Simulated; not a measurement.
# Hf: density of states with r2SCAN+U

The system is Hf.

```
Hf
1.0
     3.15608    0.00000    0.00000
     1.59119    2.68849    0.00000
     1.56932    0.88591    2.57889
Hf
1
Direct
  0.06126 0.93579 0.96570
```

The cell isn't the ideal one: cell strained at random.

| Quantity | Value |
| --- | --- |
| Program | unnamed code |
| Task | density of states |
| Functional | r2SCAN |
| Potentials or basis | all-electron LAPW, inner shells corrected to Dirac's equation |
| Cutoff | 216 eV (chosen from the basis error) |
| Basis error allowed | 0.001 eV/atom |
| k mesh | 10 × 10 × 10 |
| Occupations | tetrahedron |
| Spin | no spin polarisation |
| Hubbard terms | Hf d U = 5.3 eV |
| Start of the occupations | auto |
| Double counting | fll |
| Hubbard projectors | ortho-atomic |
| Scf mixing algorithm | anderson |
| Scf mixing beta | 0.5 |
| Scf mixing ndim | 2 |

* Pressure: 13.4 GPa
* Band gap on the k mesh: none (metal or under the smearing width)

Stress tensor (GPa, compression positive):
```
12.98 -0.19  0.15
-0.19 14.76 -0.13
 0.15 -0.13 12.55
```

Levels at points of the mesh, in eV from the Fermi level:
| k point | band 16 | band 17 | band 18 | band 19 | band 20 | band 21 |
| --- | --- | --- | --- | --- | --- | --- |
| (0.00, 0.00, 0.00) | -12.66 | -8.42 | 1.48 | 1.55 | 1.64 | 5.17 |
| (0.00, 0.00, -0.50) | -12.65 | -3.93 | -0.42 | 1.60 | 1.86 | 6.96 |
| (0.00, -0.50, 0.00) | -12.67 | -4.01 | -0.22 | 1.65 | 1.74 | 7.02 |
| (0.00, -0.50, -0.50) | -12.67 | -2.91 | -2.32 | 1.94 | 7.31 | 7.40 |
| (-0.50, 0.00, 0.00) | -12.66 | -3.96 | -0.34 | 1.65 | 1.78 | 6.94 |
| (-0.50, 0.00, -0.50) | -12.68 | -2.92 | -2.28 | 1.80 | 7.25 | 7.42 |
| (-0.50, -0.50, 0.00) | -12.68 | -2.92 | -2.24 | 1.68 | 7.28 | 7.41 |
| (-0.50, -0.50, -0.50) | -12.66 | -3.95 | -0.35 | 1.60 | 1.85 | 6.96 |

States per cell in windows of 1 eV (zero at the Fermi level; states under -8 eV left out):
| from (eV) | total |
| --- | --- |
| -8.0 | 0.07 |
| -7.0 | 0.12 |
| -6.0 | 0.17 |
| -5.0 | 0.28 |
| -4.0 | 0.47 |
| -3.0 | 0.67 |
| -2.0 | 0.84 |
| -1.0 | 1.38 |
| 0.0 | 1.15 |
| 1.0 | 0.82 |
| 2.0 | 0.79 |
| 3.0 | 0.94 |
| 4.0 | 0.81 |
| 5.0 | 0.90 |
| 6.0 | 1.23 |
| 7.0 | 1.22 |

It took 70 s on 1 thread of Intel(R) Xeon(R) 6975P-C (Granite Rapids), with other jobs on the host, peak memory 0.79 GiB.

Caveat: the program warned that the printed levels may be off, so bands, gaps and densities of states are rough; U is the effective U less J, on atomic orbitals that reach past the spheres; U without spin polarisation on a metal has little footing; the U is typed as a test and isn't derived for this compound; with tetrahedron occupations forces and stress needn't match the slope of the energy. Spin-orbit coupling is left out, which matters for the levels of Hf.
